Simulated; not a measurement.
# HfPd (Pm-3m): a series of runs

Aim: see how the results for HfPd move with the level of theory and the settings. Levels: PBEsol+D4, PBE. Tasks: relaxation of cell and atoms, single point.

All numbers are computed with an electronic-structure code; they aren't measurements. Logs are shortened: lines on timing, memory, paths and dates and some standing lists are left out, and cuts for length are marked.

**1. Starting point**

It takes space group Pm-3m (No. 221, cubic). The conventional cell has a = 3.306 Å, b = 3.306 Å, c = 3.306 Å, α = 90.00°, β = 90.00°, γ = 90.00°. Hf (site symmetry m-3m) is surrounded by 8 Pd at 2.86 Å. Around Pd (site symmetry m-3m) lie 8 Hf at 2.86 Å.

The cell comes from a database or a generator and needn't be the stable form of this composition.

**2. Relaxation of cell and atoms, PBEsol+D4**

The input, input.yaml:

```yaml
crystal:
  lattice:
    - [3.30558441, 0.0, 0.0]
    - [0.0, 3.30558441, 0.0]
    - [0.0, 0.0, 3.30558441]
  atoms:
    - { symbol: Hf, position: [0.0, 0.0, 0.0] }
    - { symbol: Pd, position: [0.5, 0.5, 0.5] }
kpoints:
  mp_grid: { grid: [8, 8, 8] }
scf:
  occupations: { method: fermi_dirac, width: 0.05 }
hamiltonian:
  xc: pbesol
  dispersion: d4
  pseudopotentials: { kind: all_electron, lapw: { basis_error: 0.001 } }
output:
  forces: true
  stress: true
relax:
  f_tol: 0.01
  max_steps: 60
  cell: {}
```

Potentials or basis: all-electron LAPW, scalar-relativistic.

Command:

```
> dft run input.yaml --threads 1 --pin off --max-ram 3072MiB --backend cpu --events-out ev --progress --plain --runs-dir out
```

Standard output:

```text
Warning: RAYON_NUM_THREADS=1 ignored (pool sized by the plan → 1); use --threads N
The last accepted step is kept in <dir> (removed where the run ends without a failure and the disk answers)
LAPW: plane waves up to 8.493 Å⁻¹, error target 1.0e-3 eV per atom; small_component_spin mean_spin; Pd in spheres of 1.357 Å, 28 of its electrons in bands, Dirac shells []; Hf in spheres of 1.419 Å, 42 of its electrons in bands, Dirac shells [] (how accurate: hamiltonian.pseudopotentials.lapw.basis_error, Limitations)
Engine: dft, aarch64-unknown-linux-gnu
Pseudopotentials: kind: all_electron
Pseudopotential: Hf, LAPW, valence charge 42, lapw/all_electron/scalar/gaussian/Hf, Koelling and Harmon's equation, gaussian nucleus
Pseudopotential: Pd, LAPW, valence charge 28, lapw/all_electron/scalar/gaussian/Pd, Koelling and Harmon's equation, gaussian nucleus
Functional definition: PBEsol
  exchange = pbesol_x
  correlation = pbesol_c
Crystal: 2 atoms, lattice volume = 36.120 Å³
Basis set: ecut = 274.8045121262873 eV, 365 PW (Γ), exchange–correlation at level 2
Bands: 42, of which v1, the nominal top of the filled ones, is band 35 counted from 1 (34 counted from 0)
Symmetry: 48 space group operations
Space group: Pm-3m (ITA 221), of the structure as read, at distance tolerance 3.3e-5 Å
k-points: 35 of 512
Non-local potential: Hf, projectors of the file, none
Non-local potential: Pd, projectors of the file, none
Initial density: superposition of atomic densities (chi_scale 0.1, normalization cell, long waves kept (reshape's long-wave potential 0.00 eV rms))
Initial wavefunctions: plane waves of lowest kinetic energy (no species holds an atomic orbital)
Functional: x = pbesol(κ = 0.804, μ = 0.12345679012345678), c = pbesol(β = 0.046)
iter 1 solved again at ethr=1.14e-2 eV; its pass at ethr=1.00e-1 eV (dr2=8.01e0 eV) is discarded
SCF iter   1: F=—  HF=-547372.654469 eV  |F-HF|=—  |Δ(HF+E_count)|=         —  Δρ=1.16e-1  dr2=8.01e0  ethr=1.14e-2  ⟨swp⟩=2.0  Hψ=8672  notcnv=0
preconditioner: auto → Kerker (q_TF=auto, 3.046 Å⁻¹)  [metal: Δε(μ)=0.027 eV  Ē_g=16.749 eV  σ=0.050 eV  W_gap=0.14  n_scr=18 (ndim 8)  ℏωp=36.0 eV  f_vac=0.000  D(μ)=3.52/eV (n_scr^D=32)]
SCF iter   2: F=—  HF=-547375.499826 eV  |F-HF|=—  |Δ(HF+E_count)|=    2.85e0  Δρ=8.17e-2  dr2=4.63e0  ethr=1.14e-2  ⟨swp⟩=2.6  Hψ=4153  notcnv=0
SCF iter   3: F=—  HF=-547369.417510 eV  |F-HF|=—  |Δ(HF+E_count)|=    6.08e0  Δρ=2.92e-2  dr2=6.02e-1  ethr=6.61e-3  ⟨swp⟩=2.0  Hψ=4130  notcnv=0
iter 4 solved again at ethr=4.71e-5 eV; its pass at ethr=8.60e-4 eV (dr2=3.29e-2 eV) is discarded
SCF iter   4: F=—  HF=-547369.057492 eV  |F-HF|=—  |Δ(HF+E_count)|=         —  Δρ=9.04e-3  dr2=3.30e-2  ethr=4.71e-5  ⟨swp⟩=2.0  Hψ=7608  notcnv=0
the basis was enlarged: its passes take 68.8 KiB over the memory plan, 1 of 1 planned eigensolver slots
SCF iter   5: F=—  HF=-547369.060044 eV  |F-HF|=—  |Δ(HF+E_count)|=   2.55e-3  Δρ=7.42e-3  dr2=2.45e-2  ethr=4.71e-5  ⟨swp⟩=2.0  Hψ=4351  notcnv=0
SCF iter   6: F=—  HF=-547369.058274 eV  |F-HF|=—  |Δ(HF+E_count)|=   1.77e-3  Δρ=3.09e-3  dr2=3.83e-3  ethr=3.50e-5  ⟨swp⟩=2.0  Hψ=4283  notcnv=0
SCF iter   7: F=—  HF=-547369.052799 eV  |F-HF|=—  |Δ(HF+E_count)|=   5.47e-3  Δρ=1.35e-3  dr2=9.65e-4  ethr=5.47e-6  ⟨swp⟩=2.0  Hψ=4351  notcnv=0
SCF iter   8: F=—  HF=-547369.052836 eV  |F-HF|=—  |Δ(HF+E_count)|=   3.70e-5  Δρ=7.52e-4  dr2=3.65e-4  ethr=1.38e-6  ⟨swp⟩=2.0  Hψ=4351  notcnv=0
SCF iter   9: F=—  HF=-547369.052719 eV  |F-HF|=—  |Δ(HF+E_count)|=   1.17e-4  Δρ=1.65e-4  dr2=1.47e-5  ethr=5.22e-7  ⟨swp⟩=2.0  Hψ=4351  notcnv=0
SCF iter  10: F=—  HF=-547369.052720 eV  |F-HF|=—  |Δ(HF+E_count)|=   1.44e-6  Δρ=1.22e-4  dr2=1.08e-5  ethr=2.09e-8  ⟨swp⟩=2.0  Hψ=4351  notcnv=0
SCF iter  11: F=—  HF=-547369.052717 eV  |F-HF|=—  |Δ(HF+E_count)|=   3.10e-6  Δρ=4.63e-5  dr2=1.74e-6  ethr=1.54e-8  ⟨swp⟩=2.0  Hψ=4351  notcnv=0
SCF iter  12: F=—  HF=-547369.052717 eV  |F-HF|=—  |Δ(HF+E_count)|=   5.31e-7  Δρ=7.58e-6  dr2=1.64e-8  ethr=2.49e-9  ⟨swp⟩=2.0  Hψ=4351  notcnv=0
SCF iter  13: F=-547369.052717 eV  HF=-547369.052717 eV  |F-HF|=1.54e-8  |Δ(HF+E_count)|=   4.09e-8  Δρ=2.42e-6  dr2=1.64e-9  ethr=2.34e-11  ⟨swp⟩=2.0  Hψ=4351  notcnv=0
SCF 1 converged in 13 iterations: F = -547369.052717 eV  dr2 = 1.64e-9
relax step   1: F+E_penalty+E_count = -547369.05271657 eV  Δ(F+E_penalty+E_count) = +0.000e0 eV  max|allowed force component| = 1.052e-30 eV/Å  Δτ_max = 0.0000 Å  P = -4.248 GPa  Ω = 36.120 Å³  (13 SCF iters, accepted)
Crystal: 2 atoms, lattice volume = 32.915 Å³
Basis set: ecut = 292.3658167650941 eV, 365 PW (Γ), exchange–correlation at level 2
Initial density: handed on by an earlier stage of this run
Initial wavefunctions: those handed on with the density
iter 1 solved again at ethr=8.23e-5 eV; its pass at ethr=1.00e-1 eV (dr2=5.76e-2 eV) is discarded
SCF iter   1: F=—  HF=-547368.998048 eV  |F-HF|=—  |Δ(HF+E_count)|=         —  Δρ=9.21e-3  dr2=5.76e-2  ethr=8.23e-5  ⟨swp⟩=3.5  Hψ=7030  notcnv=0
preconditioner: auto → Kerker (q_TF=auto, 3.094 Å⁻¹)  [metal: Δε(μ)=0.030 eV  Ē_g=17.616 eV  σ=0.050 eV  W_gap=0.15  n_scr=18 (ndim 8)  ℏωp=37.7 eV  f_vac=0.000  D(μ)=2.16/eV (n_scr^D=26)]
iter 2 solved again at ethr=4.39e-6 eV; its pass at ethr=8.23e-5 eV (dr2=3.07e-3 eV) is discarded
SCF iter   2: F=—  HF=-547368.982526 eV  |F-HF|=—  |Δ(HF+E_count)|=   1.55e-2  Δρ=2.33e-3  dr2=3.07e-3  ethr=4.39e-6  ⟨swp⟩=2.0  Hψ=7106  notcnv=0
SCF iter   3: F=—  HF=-547368.981764 eV  |F-HF|=—  |Δ(HF+E_count)|=   7.61e-4  Δρ=4.76e-3  dr2=1.63e-2  ethr=4.39e-6  ⟨swp⟩=2.0  Hψ=4349  notcnv=0
SCF iter   4: F=—  HF=-547368.977944 eV  |F-HF|=—  |Δ(HF+E_count)|=   3.82e-3  Δρ=1.56e-3  dr2=1.84e-3  ethr=4.39e-6  ⟨swp⟩=2.0  Hψ=4069  notcnv=0
SCF iter   5: F=—  HF=-547368.977885 eV  |F-HF|=—  |Δ(HF+E_count)|=   5.88e-5  Δρ=3.11e-4  dr2=1.92e-5  ethr=2.63e-6  ⟨swp⟩=2.0  Hψ=4069  notcnv=0
SCF iter   6: F=—  HF=-547368.977784 eV  |F-HF|=—  |Δ(HF+E_count)|=   1.01e-4  Δρ=2.25e-4  dr2=1.20e-5  ethr=2.75e-8  ⟨swp⟩=2.3  Hψ=4360  notcnv=0
SCF iter   7: F=—  HF=-547368.977776 eV  |F-HF|=—  |Δ(HF+E_count)|=   8.57e-6  Δρ=1.23e-4  dr2=5.83e-6  ethr=1.71e-8  ⟨swp⟩=2.0  Hψ=4349  notcnv=0
SCF iter   8: F=—  HF=-547368.977775 eV  |F-HF|=—  |Δ(HF+E_count)|=   5.06e-7  Δρ=3.48e-5  dr2=6.67e-7  ethr=8.32e-9  ⟨swp⟩=2.0  Hψ=4349  notcnv=0
SCF iter   9: F=-547368.977775 eV  HF=-547368.977775 eV  |F-HF|=5.34e-8  |Δ(HF+E_count)|=   1.55e-7  Δρ=8.02e-6  dr2=3.40e-8  ethr=9.53e-10  ⟨swp⟩=2.0  Hψ=4349  notcnv=0
SCF 2 converged in 9 iterations: F = -547368.977775 eV  dr2 = 3.40e-8
relax step   2: F+E_penalty+E_count = -547368.97777498 eV  Δ(F+E_penalty+E_count) = +7.494e-2 eV  max|allowed force component| = 1.118e-30 eV/Å  Δτ_max = 0.0000 Å  P = +13.086 GPa  Ω = 32.915 Å³  (9 SCF iters, rejected (line search))
Crystal: 2 atoms, lattice volume = 35.278 Å³
Basis set: ecut = 279.15866588027535 eV, 365 PW (Γ), exchange–correlation at level 2
iter 1 solved again at ethr=4.15e-5 eV; its pass at ethr=1.00e-1 eV (dr2=2.90e-2 eV) is discarded
SCF iter   1: F=—  HF=-547369.075936 eV  |F-HF|=—  |Δ(HF+E_count)|=         —  Δρ=6.17e-3  dr2=2.91e-2  ethr=4.15e-5  ⟨swp⟩=3.6  Hψ=7066  notcnv=0
preconditioner: auto → Kerker (q_TF=auto, 3.058 Å⁻¹)  [metal: Δε(μ)=0.117 eV  Ē_g=17.152 eV  σ=0.050 eV  W_gap=0.47  n_scr=18 (ndim 8)  ℏωp=36.5 eV  f_vac=0.000  D(μ)=1.26/eV (n_scr^D=6)]
iter 2 solved again at ethr=3.48e-6 eV; its pass at ethr=4.15e-5 eV (dr2=2.44e-3 eV) is discarded
SCF iter   2: F=—  HF=-547369.067681 eV  |F-HF|=—  |Δ(HF+E_count)|=   8.26e-3  Δρ=1.86e-3  dr2=2.44e-3  ethr=3.48e-6  ⟨swp⟩=2.0  Hψ=7089  notcnv=0
SCF iter   3: F=—  HF=-547369.067613 eV  |F-HF|=—  |Δ(HF+E_count)|=   6.80e-5  Δρ=3.38e-3  dr2=9.21e-3  ethr=3.48e-6  ⟨swp⟩=2.0  Hψ=4349  notcnv=0
SCF iter   4: F=—  HF=-547369.065377 eV  |F-HF|=—  |Δ(HF+E_count)|=   2.24e-3  Δρ=1.13e-3  dr2=1.09e-3  ethr=3.48e-6  ⟨swp⟩=2.0  Hψ=4069  notcnv=0
SCF iter   5: F=—  HF=-547369.065345 eV  |F-HF|=—  |Δ(HF+E_count)|=   3.21e-5  Δρ=2.21e-4  dr2=1.38e-5  ethr=1.56e-6  ⟨swp⟩=2.0  Hψ=4069  notcnv=0
SCF iter   6: F=—  HF=-547369.065277 eV  |F-HF|=—  |Δ(HF+E_count)|=   6.78e-5  Δρ=1.65e-4  dr2=7.88e-6  ethr=1.98e-8  ⟨swp⟩=2.0  Hψ=4350  notcnv=0
SCF iter   7: F=—  HF=-547369.065273 eV  |F-HF|=—  |Δ(HF+E_count)|=   4.43e-6  Δρ=8.94e-5  dr2=3.19e-6  ethr=1.13e-8  ⟨swp⟩=2.0  Hψ=4349  notcnv=0
SCF iter   8: F=—  HF=-547369.065273 eV  |F-HF|=—  |Δ(HF+E_count)|=   1.76e-7  Δρ=2.87e-5  dr2=5.08e-7  ethr=4.56e-9  ⟨swp⟩=2.0  Hψ=4349  notcnv=0
SCF iter   9: F=-547369.065273 eV  HF=-547369.065273 eV  |F-HF|=4.04e-8  |Δ(HF+E_count)|=   1.25e-7  Δρ=6.31e-6  dr2=2.36e-8  ethr=7.26e-10  ⟨swp⟩=2.0  Hψ=4349  notcnv=0
SCF 3 converged in 9 iterations: F = -547369.065273 eV  dr2 = 2.36e-8
relax step   3: F+E_penalty+E_count = -547369.06527259 eV  Δ(F+E_penalty+E_count) = -1.256e-2 eV  max|allowed force component| = 5.423e-30 eV/Å  Δτ_max = 0.0000 Å  P = -0.453 GPa  Ω = 35.278 Å³  (9 SCF iters, accepted)
Crystal: 2 atoms, lattice volume = 35.180 Å³
Basis set: ecut = 279.6767339608448 eV, 365 PW (Γ), exchange–correlation at level 2
iter 1 solved again at ethr=7.44e-8 eV; its pass at ethr=1.00e-1 eV (dr2=5.21e-5 eV) is discarded
SCF iter   1: F=—  HF=-547369.065422 eV  |F-HF|=—  |Δ(HF+E_count)|=         —  Δρ=2.54e-4  dr2=4.90e-5  ethr=7.44e-8  ⟨swp⟩=4.2  Hψ=7140  notcnv=0
preconditioner: auto → Kerker (q_TF=auto, 3.060 Å⁻¹)  [metal: Δε(μ)=0.062 eV  Ē_g=17.203 eV  σ=0.050 eV  W_gap=0.28  n_scr=18 (ndim 8)  ℏωp=36.5 eV  f_vac=0.000  D(μ)=1.57/eV (n_scr^D=18)]
iter 2 solved again at ethr=3.32e-9 eV; its pass at ethr=6.99e-8 eV (dr2=2.33e-6 eV) is discarded
SCF iter   2: F=—  HF=-547369.065409 eV  |F-HF|=—  |Δ(HF+E_count)|=   1.33e-5  Δρ=6.20e-5  dr2=2.32e-6  ethr=3.32e-9  ⟨swp⟩=2.0  Hψ=7368  notcnv=0
SCF iter   3: F=—  HF=-547369.065409 eV  |F-HF|=—  |Δ(HF+E_count)|=   6.80e-7  Δρ=1.34e-4  dr2=1.45e-5  ethr=3.32e-9  ⟨swp⟩=2.0  Hψ=4349  notcnv=0
SCF iter   4: F=—  HF=-547369.065405 eV  |F-HF|=—  |Δ(HF+E_count)|=   3.44e-6  Δρ=4.64e-5  dr2=1.84e-6  ethr=3.32e-9  ⟨swp⟩=2.0  Hψ=4349  notcnv=0
SCF iter   5: F=—  HF=-547369.065405 eV  |F-HF|=—  |Δ(HF+E_count)|=   5.82e-9  Δρ=8.89e-6  dr2=2.02e-8  ethr=2.63e-9  ⟨swp⟩=2.0  Hψ=4349  notcnv=0
SCF iter   6: F=-547369.065405 eV  HF=-547369.065405 eV  |F-HF|=1.41e-8  |Δ(HF+E_count)|=   1.81e-7  Δρ=6.86e-6  dr2=1.19e-8  ethr=2.88e-11  ⟨swp⟩=2.5  Hψ=4374  notcnv=0
SCF 4 converged in 6 iterations: F = -547369.065405 eV  dr2 = 1.19e-8
relax step   4: F+E_penalty+E_count = -547369.06540489 eV  Δ(F+E_penalty+E_count) = -1.323e-4 eV  max|allowed force component| = 4.602e-31 eV/Å  Δτ_max = 0.0000 Å  P = +0.021 GPa  Ω = 35.180 Å³  (6 SCF iters, accepted)
iter 1 solved again at ethr=1.41e-10 eV; its pass at ethr=1.00e-1 eV (dr2=9.87e-8 eV) is discarded
SCF iter   1: F=—  HF=-547369.065405 eV  |F-HF|=—  |Δ(HF+E_count)|=         —  Δρ=2.39e-6  dr2=2.11e-9  ethr=1.41e-10  ⟨swp⟩=5.7  Hψ=9044  notcnv=0
preconditioner: auto → Kerker (q_TF=auto, 3.060 Å⁻¹)  [metal: Δε(μ)=0.062 eV  Ē_g=17.202 eV  σ=0.050 eV  W_gap=0.28  n_scr=18 (ndim 8)  ℏωp=36.5 eV  f_vac=0.000  D(μ)=1.56/eV (n_scr^D=18)]
SCF iter   2: F=-547369.065405 eV  HF=-547369.065405 eV  |F-HF|=4.66e-9  |Δ(HF+E_count)|=   8.89e-8  Δρ=1.21e-6  dr2=5.85e-10  ethr=9.82e-12 (applied; sched 3.02e-12)  ⟨swp⟩=2.8  Hψ=4376  notcnv=0
SCF 5 converged in 2 iterations: F = -547369.065405 eV  dr2 = 5.85e-10
relax step   5: F+E_penalty+E_count = -547369.06540490 eV  Δ(F+E_penalty+E_count) = -1.886e-8 eV  max|allowed force component| = 5.916e-31 eV/Å  Δτ_max = 0.0000 Å  P = +0.021 GPa  Ω = 35.180 Å³  stress off target by 2.11e-2 GPa  SCF on the basis re-selected at this cell (its energy is not comparable with the rows above)  (2 SCF iters)
basis re-selected at this cell: Δ(F+E_penalty+E_count) = -1.886e-8 eV, ΔP = -0.000 GPa vs the last step (what re-selecting the basis moved, after the strain that the cell walked since its last selection, with what the two solves' SCF thresholds leave and, on support functions, any second-order correction that the steps lacked; it is no measure of the basis error at this ecutwfc). This SCF's stress stands 2.11e-2 GPa from its target on what of the cell is left free (relax.cell.stress_tol is 5.00e-2 GPa) and its largest allowed force component is 5.92e-31 eV/Å (relax.f_tol is 1.00e-2 eV/Å): within both
SCF converged after 2 iterations
Free energy (F): -547369.065405 eV
Harris-Foulkes:  -547369.065405 eV  (|F-HF|=4.66e-9)
Internal energy: -547369.051926 eV  (E = F + TS)
E sigma→0 (E₀):  -547369.058665 eV
Entropy (-TS):   -0.013479 eV (-6.740 meV/atom)
Fermi energy:    22.412959 eV
--- Per-component energies (eV) ---
  E_band       = -6948.111883
  E_kinetic    = 599521.389487
  E_xc         = -12146.734109
  E_electrostatic = -1134743.313192  (all electrons and nuclei)
  E_disp       = -0.394112  (pairwise vdW)
  E_smearing   = -0.013479  (= −TS)
  E_closure    = 0.000000  (closes the sum)
  E_atoms      = -547355.085700  (free atoms, spherical and without spin; not in F)
  Σ components = -547369.065405   (vs F -547369.065405, Δ=0.00e0)
  Basis errors (estimates in eV, not in F): energy 2.8e-4 per atom: plane waves 2.5e-4 (1.3e-4 summed), levels above the bands 1.2e-67, relativity 3.2e-8, radial functions 3.0e-5, core shells 1.1e-7; eigenvalues (radial functions only) 9.9e-7; not estimated: angular momenta, meshes, grids; target (lapw.basis_error) 1.0e-3; muffin-tin radii Pd 1.345 Å, Hf 1.407 Å
--- Forces (eV/Å), atoms counted from 1 ---
  atom   1  Hf     0.00000000    -0.00000000     0.00000000
  atom   2  Pd     0.00000000    -0.00000000    -0.00000000
  max |Σ_I F_I| component: 1.05e-30 eV/Å
--- Stress (GPa, compression-positive) ---
        0.021069       0.000000       0.000000
        0.000000       0.021069      -0.000000
        0.000000      -0.000000       0.021069
  P = ⅓ Tr σ = 0.0211 GPa (0.211 kbar)
--- Relaxed structure (4 steps of the walk, 3 accepted, 1 SCFs on fresh bases) ---
  F+E_penalty+E_count = -547369.06540490 eV   max|allowed force component| = 5.916e-31 eV/Å   (the final SCF, on the basis selected at the relaxed cell)
  cell:  # Å, volume = 35.1800 Å³
    - [3.276664768925906, 1.4043239177823593e-35, -1.6049416203226964e-34]
    - [-5.015442563508426e-35, 3.276664768925906, 0.0]
    - [-1.2839532962581572e-34, 0.0, 3.276664768925906]
  atoms:
    - { symbol: Hf, position: [-1.3799431122551034e-49, 6.209744005147963e-49, 6.209744005147963e-49] }
    - { symbol: Pd, position: [0.5, 0.5, 0.5] }
```

Run time: 61 s. Hardware: 1 thread of Arm Neoverse V2, shared host; peak memory 0.36 GiB.

Results:

```
Free energy                            : -547369.0654 eV
Relaxed volume                         : 17.59 Å³/atom
Relaxed cell                           : a = 3.277 Å, b = 3.277 Å, c = 3.277 Å, α = 90.00°, β = 90.00°, γ = 90.00°
Space group after relaxing (to 0.05 Å) : Pm-3m (No. 221)
Energy gained by relaxing              : 6.3 meV/atom
Ionic steps                            : 4
Pressure after relaxing                : 0.0 GPa
```

Step by step:
```csv
step,energy change (eV),largest force (eV/Å),volume (Å³)
1,0.0000,0.0000,36.12
2,-0.0126,0.0000,35.28
3,-0.0127,0.0000,35.18
4,-0.0127,0.0000,35.18
```

Final structure:
```yaml
crystal:
  lattice:
    - [3.27666, 0.00000, 0.00000]
    - [0.00000, 3.27666, 0.00000]
    - [0.00000, 0.00000, 3.27666]
  atoms:
    - { symbol: Hf, position: [0.00000, 0.00000, 0.00000] }
    - { symbol: Pd, position: [0.50000, 0.50000, 0.50000] }
```

Spin-orbit coupling is left out, which matters for the levels of Hf.

**3. Single point, PBE**

The input, input.yaml:

```yaml
crystal:
  lattice:
    - [3.30558441, 0.0, 0.0]
    - [0.0, 3.30558441, 0.0]
    - [0.0, 0.0, 3.30558441]
  atoms:
    - { symbol: Hf, position: [0.0, 0.0, 0.0] }
    - { symbol: Pd, position: [0.5, 0.5, 0.5] }
kpoints:
  mp_grid: { grid: [6, 6, 6] }
scf:
  occupations: { method: fermi_dirac, width: 0.06 }
hamiltonian:
  xc: pbe
  pseudopotentials: { kind: all_electron, lapw: { basis_error: 0.003 } }
output:
  forces: true
  stress: true
  eigenvalues: true
```

Potentials or basis: all-electron LAPW, scalar-relativistic.

Command:

```
> dft run input.yaml --threads 1 --pin off --max-ram 3072MiB --backend cpu --events-out ev --progress --plain --runs-dir out
```

Wall time 8 s (1 thread of Arm Neoverse V2, shared host); peak memory 0.27 GiB.

It converged, with:

```yaml
Free_energy: -547558.0905 eV
Pressure: 3.6 GPa
Band_gap_on_the_k_mesh: none (metal or under the smearing width)
```

Levels at points of the mesh, in eV from the Fermi level:
```
              k point  band 25  band 26  band 27  band 28  band 29  band 30
   (0.00, 0.00, 0.00)    -3.32    -3.32     0.73     0.73     4.47     4.47
  (0.00, 0.00, -0.50)    -3.47    -2.95    -1.04    -0.95     1.07     1.07
 (0.00, -0.50, -0.50)    -2.31    -1.17     0.43     0.43     1.31     3.89
(-0.50, -0.50, -0.50)    -2.27    -2.16    -2.16    -2.16     4.84     5.46
```

Caveat: the k mesh is thin for a metal, which can move the energy by tens of meV per atom. Spin-orbit coupling is left out, which matters for the levels of Hf.
